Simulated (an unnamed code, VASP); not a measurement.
# Co, level by level in two programs

```
CELL_PARAMETERS angstrom
2.48692 0.00000 0.00000
-1.24346 2.15374 0.00000
0.00000 0.00000 8.14180
ATOMIC_POSITIONS crystal
Co 0.66667 0.33333 0.75000
Co 0.00000 0.00000 0.50000
Co 0.33333 0.66667 0.25000
Co 0.00000 0.00000 0.00000
```

Change from the starting cell: volume scaled by 1.02.

Single points on this cell with VASP 6.6.1 and the unnamed code. Each row is one pair of runs. Alike in all rows: spin: collinear, ferromagnetic start; k mesh: 12 × 12 × 4; smearing: fermi-dirac, width 0.05 eV; VASP's potentials, cutoff: VASP PAW PBE potentials, release 64 (Co), 520 eV.

| level | unnamed code's potentials, cutoff | gap on the k mesh at the Fermi level (eV), VASP | gap on the k mesh at the Fermi level (eV), the unnamed code | pressure (GPa), VASP | pressure (GPa), the unnamed code | largest component of the traceless stress (GPa), VASP | largest component of the traceless stress (GPa), the unnamed code |
| --- | --- | --- | --- | --- | --- | --- | --- |
| PBE | JTH PAW, 1320 eV | none | none | -0.5 | 0.6 | 2.41 | 2.45 |
| PBE | unnamed-code PAW, 420 eV | none | none | -0.5 | 0.3 | 2.41 | 2.45 |
| PBE | unnamed-code PAW polarizable, 420 eV | none | none | -0.5 | 0.3 | 2.41 | 2.43 |
| PBE | SPMS NC, 844 eV | none | none | -0.5 | 0.3 | 2.41 | 2.44 |
| PBE | unnamed-code PAW earlier set, 1000 eV | none | none | -0.5 | 0.2 | 2.41 | 2.43 |
| PBE | PseudoDojo standard (PBE files), 1306 eV | none | none | -0.5 | 0.6 | 2.41 | 2.42 |
| PBEsol | unnamed-code PAW, 420 eV | none | none | -10.4 | -9.7 | 2.48 | 2.52 |

Pressure (GPa): the two programs differ by at most 1.06; largest component of the traceless stress (GPa): the two programs differ by at most 0.043.

A gap of «none» marks a metal or a gap that the smearing closes.

Caveats: the PAW data sets were made with another functional, which shifts forces and pressure a little (VASP); the PAW data sets come from PBE, with cores solved anew for the run's functional, which leaves a small shift of forces and pressure (unnamed code).

Wall times: PBEsol single point in the unnamed code, 16 s on one thread; PBE single point in the unnamed code (6 runs), 14 to 81 s each on 1 to 2 threads. They ran on various AMD EPYC, Arm Neoverse and Intel Xeon processors. The hosts were shared with other jobs. The unnamed code was a development build.
